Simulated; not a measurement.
Ca₂AsI, DFT, PBEsol, PAW with the program's default frozen-core files, scalar-relativistic, run on 1 thread of Arm Neoverse V1 on a shared host.

The cell is COD entry 1538039, as deposited and not checked against the literature; nothing was relaxed. The listed cell was then made from it by scaling, straining or moving an atom.

Command: `dft run input.yaml --threads 1 --pin off --max-ram 4096MiB --backend cpu --events-out ev --progress --plain --runs-dir out`

```yaml
crystal:
  lattice:
    - [2.2424691828, 1.2946901864, 7.43]
    - [-2.2424691828, 1.2946901864, 7.43]
    - [0.0, -2.5893803727, 7.43]
  atoms:
    - { symbol: Ca, position: [0.2313, 0.2313, 0.2313] }
    - { symbol: Ca, position: [0.7687, 0.7687, 0.7687] }
    - { symbol: As, position: [0.5, 0.5, 0.5] }
    - { symbol: I, position: [0.0, 0.0, 0.0] }
kpoints:
  mp_grid: { grid: [7, 7, 7] }
scf:
  occupations: { method: fermi_dirac, width: 0.03 }
hamiltonian:
  xc: pbesol
  pseudopotentials: { kind: paw }
output:
  forces: true
  stress: true
  eigenvalues: true
  efg: { contact_densities: true }
  write_density: true
  write_potential: true
  elf: true
  volumetric_format: npy
```

Q: How large is the problem that the program sets up?

A: 44 irreducible k-points, 2515 plane waves at Γ, 32 bands.

Q: Estimate the wall time and the peak memory.

A: 21 s of wall time for 7 SCF iterations, with a peak of 0.53 GiB. Times on shared machines scatter by tens of per cent.

Q: And the same cell and mesh by all-electron PAW (datasets made for this crystal), asked for forces, stress, eigenvalues, efg, on the same hardware?

A: 42 s, peak memory 0.97 GiB.
